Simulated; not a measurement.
## In3GaN4: zone-centre modes

Level of theory: DFT PBEsol, scalar-relativistic, plane waves, PAW. Cutoff 420 eV, Γ-centred 12×12×4 k-points, Gaussian smearing of 0.15 eV. No spin polarisation.

The starting cell (relaxed at this level; it needn't be the usual structure):

```yaml
crystal:
  lattice:
    - [3.44675, 0.00000, 0.00000]
    - [-1.72337, 2.98497, 0.00000]
    - [0.00000, 0.00000, 11.23484]
  atoms:
    - { symbol: In, position: [0.00000, 0.00000, 0.74934] }
    - { symbol: In, position: [0.33333, 0.66667, 0.00865] }
    - { symbol: In, position: [0.33333, 0.66667, 0.48983] }
    - { symbol: Ga, position: [0.00000, 0.00000, 0.24688] }
    - { symbol: N, position: [0.00000, 0.00000, 0.07510] }
    - { symbol: N, position: [0.00000, 0.00000, 0.55781] }
    - { symbol: N, position: [0.33333, 0.66667, 0.29610] }
    - { symbol: N, position: [0.33333, 0.66667, 0.81709] }
```

Harmonic modes by finite displacements of 0.02 Å, without the LO–TO term.

**Question.** At this geometry, is the structure stable against these modes?

**Answer.** Yes: no mode is imaginary beyond 10 cm⁻¹, and only the three translations lie near zero.

**Question.** List the wavenumbers in cm⁻¹.

**Answer.** 0, 0, 0, 64, 64, 68, 68, 104, 104, 163, 178, 251, 393, 393, 472, 487, 487, 495, 495, 511, 511, 580, 593, 650.

Cost: 1 run of about 19 core-minutes, on Arm Neoverse V1 (shared hosts).